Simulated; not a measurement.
**ZrS3: tests of the settings**

An exercise on one series of results from a longer session: the logs are not shown, and one member is left open.

Computed with an electronic-structure code (DFT PBE, scalar-relativistic, plane waves, PAW for the base; runs at other levels say so in their headings and inputs, unless a step's input says otherwise).

1 further run of the same task is left out (set aside as unsound or not needed). Runs told in other sessions of the task aren't counted.

## The starting structure

The structure is monoclinic, space group P2_1/m (No. 11). The conventional cell has a = 5.178 Å, b = 3.652 Å, c = 9.198 Å, α = 90.00°, β = 97.42°, γ = 90.00°. Zr (site symmetry m) is surrounded by 8 S at 2.61 to 2.74 Å. S (site symmetry m) has 1 S at 2.06 Å and 2 Zr at 2.62 Å in its first shell of neighbours. S (site symmetry m) has 4 Zr at 2.61 to 2.74 Å in its first shell of neighbours.

As a file:

```cif
data_structure
_symmetry_space_group_name_H-M 'P2_1/m'
_symmetry_Int_Tables_number 11
_cell_length_a 5.1785
_cell_length_b 3.6516
_cell_length_c 9.1979
_cell_angle_alpha 90.000
_cell_angle_beta 97.422
_cell_angle_gamma 90.000
_cell_volume 172.47
loop_
_atom_site_label
_atom_site_type_symbol
_atom_site_symmetry_multiplicity
_atom_site_Wyckoff_symbol
_atom_site_fract_x
_atom_site_fract_y
_atom_site_fract_z
_atom_site_occupancy
Zr1 Zr 2 e 0.28476 0.75000 0.65179 1
S1 S 2 e 0.87426 0.75000 0.17591 1
S2 S 2 e 0.23786 0.25000 0.44721 1
S3 S 2 e 0.52338 0.25000 0.82381 1
```

The structure comes from the Materials Project (structure only); it is used as listed.

## The base input

input.yaml reads:

```yaml
crystal:
  lattice:
    - [5.1784842734, 0.0, 0.0]
    - [0.0, 3.65162466, 0.0]
    - [-1.1882176588, 0.0, 9.120816197]
  atoms:
    - { symbol: Zr, position: [0.28475845, 0.75, 0.65178673] }
    - { symbol: Zr, position: [0.71524155, 0.25, 0.34821327] }
    - { symbol: S, position: [0.87426438, 0.75, 0.17590559] }
    - { symbol: S, position: [0.12573562, 0.25, 0.82409441] }
    - { symbol: S, position: [0.23786358, 0.25, 0.44720625] }
    - { symbol: S, position: [0.76213642, 0.75, 0.55279375] }
    - { symbol: S, position: [0.52338434, 0.25, 0.82381262] }
    - { symbol: S, position: [0.47661566, 0.75, 0.17618738] }
basis:
  ecutwfc: 420
kpoints:
  mp_grid: { grid: [6, 8, 4] }
hamiltonian:
  xc: pbe
scf:
  occupations: { method: gaussian, width: 0.02 }
output:
  forces: true
  stress: true
  eigenvalues: true
  populations: true
```

Its results, from an earlier run: -1723.7337 eV/atom at zero smearing, pressure 0.97 GPa, largest force 0.367 eV/Å, gap on the mesh 1.15 eV, in 7 SCF cycles and 48 s.

The first run:

input.yaml reads:

```yaml
crystal:
  lattice:
    - [5.1784842734, 0.0, 0.0]
    - [0.0, 3.65162466, 0.0]
    - [-1.1882176588, 0.0, 9.120816197]
  atoms:
    - { symbol: Zr, position: [0.28475845, 0.75, 0.65178673] }
    - { symbol: Zr, position: [0.71524155, 0.25, 0.34821327] }
    - { symbol: S, position: [0.87426438, 0.75, 0.17590559] }
    - { symbol: S, position: [0.12573562, 0.25, 0.82409441] }
    - { symbol: S, position: [0.23786358, 0.25, 0.44720625] }
    - { symbol: S, position: [0.76213642, 0.75, 0.55279375] }
    - { symbol: S, position: [0.52338434, 0.25, 0.82381262] }
    - { symbol: S, position: [0.47661566, 0.75, 0.17618738] }
basis:
  ecutwfc: 420
kpoints:
  mp_grid: { grid: [6, 8, 4] }
hamiltonian:
  xc: lda
scf:
  occupations: { method: gaussian, width: 0.02 }
output:
  forces: true
  stress: true
  eigenvalues: true
relax:
  adjacent_minimum: "off"
  f_tol: 0.01
  max_steps: 60
  cell: { stress_tol: 0.05 }
```

The run is started by

```console
$ dft run input.yaml --threads 2 --pin off --max-ram 5120MiB --backend cpu --events-out ev --progress --plain --runs-dir out
```

Steps of the session up to this table: Relaxing with functional LDA; Relaxing with functional PBEsol; Relaxation, functional: PBE; Relaxation, functional: r2SCAN.

One of the session's tables, all rows but one given; the rest of the session is left out.

It belongs to the step «What the functional of a full relaxation changes». 

```
functional  a (Å)  b (Å)  c (Å)  β (°)  volume (Å³/atom)
       LDA  5.016  3.577  8.813  97.08             19.61
    PBEsol  5.080  3.602  9.091  97.10             20.63
       PBE      ?      ?      ?      ?                 ?
    r2SCAN  5.185  3.650  9.243  97.39             21.69
```

**Question.** Estimate the row for PBE.

As computed: a (Å): 5.194; b (Å): 3.650; c (Å): 9.849; β (°): 96.21; volume (Å³/atom): 23.20. In the column «a (Å)» it is the highest.

Limits of these values: Layers here are held mostly by dispersion, which this level lacks, so their spacing and the stiffness across them are unreliable there.

Wall times with 8 atoms in the input, where recorded: PBE single point, 17 s; PBEsol cell relaxation, 4.5 min; LDA cell relaxation, 4.6 min; r2SCAN cell relaxation, 4.7 min; PBE cell relaxation, 6.3 min. They ran on 2 threads of Intel Xeon at 2.5 GHz (Skylake/Cascade Lake) or Intel Xeon at 2.7 GHz. Each time covers all that its run computed. The hosts were shared with other jobs. The program was a development build.
